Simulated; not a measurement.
MnV, one cell by several methods

```xyz
2
Lattice="2.9000 0.0000 0.0000 0.0000 2.9000 0.0000 0.0000 0.0000 2.9000" Properties=species:S:1:pos:R:3 pbc="T T T"
Mn    0.0000    0.0000    0.0000
V     1.4500    1.4500    1.4500
```

Atoms are numbered in the order listed.

The geometry is COD entry 1522977, unchecked; take it as a test cell.

All numbers are computed: DFT, PBE, PAW with the program's default frozen-core files, scalar-relativistic; DFT, PBE, all-electron PAW with datasets made for the crystal, scalar-relativistic; DFT, PBE, all-electron LAPW, scalar-relativistic.

For PAW: a Γ-centred 11×11×11 k mesh, Fermi–Dirac smearing of 0.05 eV, cutoff 420 eV, spin-polarised from start moments Mn1 4, V2 1.5 μB (the moments died away, and the run ended non-magnetic). The crystal-made all-electron datasets (AE datasets) take a cutoff of 300 eV at this cell. LAPW targets a basis error of 1 meV/atom. The runs share mesh, smearing and spin set-up. Plane-wave (PAW) pressures include the program's estimate of the Pulay term.

Stress and pressure are positive in compression.

Levels count from the Fermi level.

| quantity | PAW | AE datasets | LAPW |
| --- | --- | --- | --- |
| pressure (GPa) | -6.78 | -6.83 | -6.84 |
| highest filled level at M (eV) | -2.212 | -2.210 | -2.210 |
| lowest empty level at M (eV) | 0.814 | 0.817 | 0.817 |
| highest filled level at Γ (eV) | -0.816 | -0.814 | -0.814 |
| lowest empty level at Γ (eV) | 1.217 | 1.219 | 1.219 |

Timing: 3 timed runs behind this (inputs of 2 atoms) needed 22 to 45 s of wall time each, on one thread (processor not recorded). The program was a development build.
